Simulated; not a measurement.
**Si$_{7}$Ge: how the energy converges with the cutoff**

Si$_{7}$Ge, P1, a = 5.469 Å, b = 5.482 Å, c = 5.418 Å, α, β, γ = 89.7°, 90.3°, 91.2°. The program: PBE, PAW, cutoff varied, Γ-centred 4×4×4 mesh on 8 atoms, Gaussian smearing 0.02 eV; no spin polarisation. Single points at one geometry with displaced atoms, the cutoff alone changed; ΔE is the energy at zero smearing over the run at 600 eV. The runs up to 350 eV lie under the cutoff recommended for these PAW datasets.

```
cutoff (eV)  ΔE (meV/atom)
        200        1187.93
        250              ?
        300          32.44
        350           4.82
        420           0.34
```

**Question.** Assume ΔE falls exponentially with the cutoff, fit y = ln ΔE against x, the cutoff in eV, to the other rows, and predict the missing value.

**Answer.** y = 7.080, 3.479, 1.573, -1.079. Means x = 317.5, y = 2.7633; Σ(Δx)² = 25675, ΣΔxΔy = -952.3; the slope is their ratio. y = 14.54 − 0.03709 x, a factor of ten per 62 eV. At 250 eV this gives ΔE = 193.93 meV/atom. The run gave 202.93, a ratio of 0.96. The decay is steady over these rows.

Cost: 6 runs of about 2.5 core-minutes in all, on Intel Xeon Processor @ 2.50GHz (Skylake/Cascade Lake) (shared hosts).